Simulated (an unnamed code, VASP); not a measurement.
**Two plane-wave programs on TiSi2**

```xyz
6
Lattice="0.0000 4.1175 4.2629 2.3895 0.0000 4.2629 2.3895 4.1175 0.0000" Properties=species:S:1:pos:R:3 pbc="T T T"
Ti    3.5843    6.1763    6.3943
Ti    2.3895    4.1175    4.2629
Si    1.1948    3.3975    2.1314
Si    1.1948    0.7200    2.1314
Si    2.3895    1.3387    4.2629
Si    2.3895    6.8963    4.2629
```

The cell is a database's computed one.

Alike in both runs: task relaxation of cell and atoms; functional PBEsol; k mesh 5 × 5 × 5; occupations fermi-dirac, width 0.05 eV; no spin polarisation.

|  | VASP | unnamed code |
| --- | --- | --- |
| version | VASP 6.6.1 | unnamed code |
| potentials or method | VASP PAW PBE potentials, release 64 (Ti_sv, Si) | unnamed-code PAW |
| plane-wave cutoff (eV) | 600 | 420 |
| valence electrons in the cell | 40 | 40 |

|  | VASP | unnamed code | unnamed code less VASP |
| --- | --- | --- | --- |
| gap on the k mesh at the Fermi level, each at its own relaxed structure (eV) | none | none | - |
| relaxed volume (Å³/atom) | 13.79 | 13.78 | -0.010 |
| relaxed cell length with the largest relative difference (Å) | 4.885 | 4.883 | -0.0017 |
| energy change over the relaxation (meV/atom) | -2 | -2 | -0.1 |

A gap of «none» marks a metal or a gap that the smearing closes.

Caveats: the PAW data sets were made with another functional, which shifts forces and pressure a little (VASP); the plane-wave basis is chosen anew once the cell has moved, so the energies of steps on either side of that aren't comparable (unnamed code); the PAW data sets come from PBE, with cores solved anew for the run's functional, which leaves a small shift of forces and pressure (unnamed code).

Cost of the runs:

|  | VASP | unnamed code |
| --- | --- | --- |
| wall time | not given | 7.7 s |
| run on | 1 core | 2 threads |
| processor | Intel Xeon Platinum 8375C (Ice Lake) | Intel Xeon Platinum 8488C (Sapphire Rapids) |
| launch command | `mpirun -np 1 vasp_std > vasp.out` | `dft run input.yaml --threads 2 --pin off --max-ram 5632MiB --backend cpu --events-out ev --progress --plain --runs-dir out` |

Each run was timed once on a host shared with other jobs, which can slow it. The unnamed code's time covers its whole relaxation, of 5 steps. The unnamed code was a development build.
